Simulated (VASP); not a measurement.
SrFeO3:

```xyz
5
Lattice="3.8288 0.0000 0.0000 0.0000 3.8288 0.0000 0.0000 0.0000 3.8288" Properties=species:S:1:pos:R:3 pbc="T T T"
Sr    0.0000    0.0000    0.0000
Fe    1.9144    1.9144    1.9144
O     1.9144    1.9144    0.0000
O     1.9144    0.0000    1.9144
O     0.0000    1.9144    1.9144
```

The cell is a database's computed one.

| Item | Value |
| --- | --- |
| Program | VASP 6.6.1 |
| Task | single point |
| Functional | PBE |
| Potentials or basis | VASP PAW PBE potentials, release 64 (Sr_sv, Fe, O) |
| Cutoff | 520 eV |
| k mesh | 7 × 7 × 7 |
| Occupations | fermi-dirac, width 0.05 eV |
| Spin | collinear spin, ferromagnetic start |
| Starting moments | [0.0, 3.0, 0.0, 0.0, 0.0] μB |

On this cell: pressure 2.0 GPa; largest force zero by symmetry; net moment 3.31 μB per cell; site moments Sr +0.01; Fe +2.70; O +0.14 μB; band gap on the k mesh none (metal or under the smearing width).

The same run follows on a disturbed copy (atoms moved at random, drawn with an rms of 0.05 Å):

```
CELL_PARAMETERS angstrom
3.82881 0.00000 0.00000
0.00000 3.82881 0.00000
0.00000 0.00000 3.82881
ATOMIC_POSITIONS crystal
Sr 0.01622 0.99357 0.99312
Fe 0.50337 0.49486 0.50026
O 0.50995 0.50521 0.98487
O 0.51667 0.00017 0.49086
O 0.02066 0.50589 0.50526
```

Question: What changes?

Answer: The energy (extrapolated to zero smearing) moves by +8.5 meV/atom; pressure 2.8 GPa; largest force 0.684 eV/Å; net moment 3.28 μB per cell; site moments Sr +0.01; Fe +2.67; O +0.14 μB; band gap on the k mesh none (metal or under the smearing width).

Forces in eV/Å, atoms in the order of the input:
```
Sr  -0.121  0.099  0.070
Fe   0.447  0.125 -0.304
O    0.144 -0.143  0.653
O    0.032  0.074 -0.092
O   -0.502 -0.155 -0.327
```

Stress tensor (GPa, compression positive):
```
3.13 0.00 0.10
0.00 2.25 0.04
0.10 0.04 2.92
```

Caveats: a cell with one magnetic atom can't hold antiferromagnetic order, which such compounds often take; semilocal functionals often make such compounds metallic where correlation or magnetic order opens a gap, which also shifts bond lengths.

Cost: of two timed runs behind this (PBE single point; inputs of 5 atoms), the shorter took 2 min of wall time and the longer 15 min, on one MPI rank of Intel Xeon Platinum 8375C (Ice Lake). Launch command: `mpirun -np 1 vasp_std > vasp.out`. The hosts were shared with other jobs, which can slow a run.
